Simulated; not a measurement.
Li2S: the effect of functional

Li2S:

```xyz
3
Lattice="0.0000 2.9003 2.9003 2.9003 0.0000 2.9003 2.9003 2.9003 0.0000" Properties=species:S:1:pos:R:3 pbc="T T T"
S     0.0000    0.0000    0.0000
Li    4.3504    4.3504    4.3504
Li    1.4501    1.4501    1.4501
```

The cell isn't the ideal one: volume scaled by 1.06.

Alike in all runs:

* Program: an electronic-structure code
* Task: single point
* Potentials or basis: all-electron LAPW, scalar-relativistic
* Cutoff: 146 eV (chosen from the basis error)
* Basis error allowed: 0.002 eV/atom
* k mesh: 8 × 8 × 8
* Occupations: fermi-dirac, width 0.05 eV
* Spin: no spin polarisation

One run gave: gap on the mesh 3.91 eV; pressure -2.2 GPa. Which functional did it use?
A. PBEsol
B. LDA
C. r2SCAN

C.

```tsv
functional	gap on the mesh (eV)	pressure (GPa)
LDA	3.20	-4.4
PBEsol	3.25	-2.8
r2SCAN	3.91	-2.2
```

A k mesh can miss the band edges.

Timing: 3 timed runs behind this (inputs of 3 atoms) took 1.2 to 2.3 s of wall time each, on 2 threads of AMD EPYC 7R13 (Zen 3). The hosts were shared with other jobs. The program was a development build.
